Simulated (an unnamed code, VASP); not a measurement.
**One calculation of Ti2O, two programs**

```
Ti O
1.0
     2.91940    0.00000    0.00000
    -1.45970    2.52827    0.00000
     0.00000    0.00000    4.71300
Ti O
2 1
Direct
  0.66667 0.33333 0.27874
  0.33333 0.66667 0.72126
  0.00000 0.00000 0.00000
```

Alike in both runs: task single point; functional PBE; k mesh 8 × 8 × 4; occupations fermi-dirac, width 0.05 eV; collinear spin.

|  | VASP | unnamed code |
| --- | --- | --- |
| version | VASP 6.6.1 | unnamed code |
| potentials or method | VASP PAW PBE potentials, release 64 (Ti_sv, O) | PAW, plane waves, scalar-relativistic |
| plane-wave cutoff (eV) | 520 | 420 |
| valence electrons in the cell | 30 | 30 |

The unnamed code gave:

```
pressure (GPa)                                  : 12.0
largest component of the traceless stress (GPa) : 3.72
rms of the force components (eV/Å)              : 0.529
net moment per atom (μB)                        : 0.00
```

Task: Which values does VASP return?

Result: Pressure (GPa): 12.2; largest component of the traceless stress (GPa): 3.74; rms of the force components (eV/Å): 0.506; net moment per atom (μB): 0.00.

Atom by atom the forces differ by 0.022 eV/Å (rms over components). The unnamed code warned: «seeded_moment_not_kept».

Caveats: forces of over 1 eV/Å show positions far from the minimum, so gaps and moduli don't describe the material at rest.

Cost of the runs:

|  | VASP | unnamed code |
| --- | --- | --- |
| wall time | not given | 3.4 s |
| run on | 1 core | 2 threads |
| processor | Intel Xeon Platinum 8488C (Sapphire Rapids) | Intel Xeon Platinum 8488C (Sapphire Rapids) |
| launch command | `mpirun -np 1 vasp_std > vasp.out` | `dft run input.yaml --threads 2 --pin off --max-ram 5120MiB --backend cpu --events-out ev --progress --plain --runs-dir out` |

Each run was timed once on a shared host, so it is rough. A time includes anything else that the run computed. The unnamed code was a development build.
